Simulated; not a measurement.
**MnSe: equation of state with r2SCAN**

Crystal: MnSe.

```
Se Mn
1.0
     0.00000    2.73429    2.73429
     2.73429    0.00000    2.73429
     2.73429    2.73429    0.00000
Se Mn
1 1
Direct
  0.50000 0.50000 0.50000
  0.00000 0.00000 0.00000
```

The cell is a database's computed one.

```json
{
 "Program": "unnamed code",
 "Task": "equation of state",
 "Functional": "r2SCAN",
 "Potentials or basis": "all-electron LAPW, scalar-relativistic",
 "Basis error allowed": "0.001 eV/atom",
 "k mesh": "8 × 8 × 8",
 "Occupations": "fermi-dirac, width 0.05 eV",
 "Spin": "collinear spin, ferromagnetic start",
 "Starting moments": "[0.0, 4.0] μB"
}
```

| Item | Value |
| --- | --- |
| Equilibrium volume | 20.43 Å³/atom |
| Bulk modulus | 70 GPa |
| Pressure derivative of the bulk modulus | 3.0 |

Energy against volume, from the lowest point:
```tsv
volume (Å³/atom)	energy (meV/atom)
19.216	17.09
19.625	7.28
20.034	1.72
20.443	0.00
20.851	1.84
21.260	6.99
21.669	15.20
```

All runs of the series together: 2.9 min on 2 threads of Intel(R) Xeon(R) Platinum 8259CL CPU @ 2.50GHz (Skylake/Cascade Lake) (shared host).
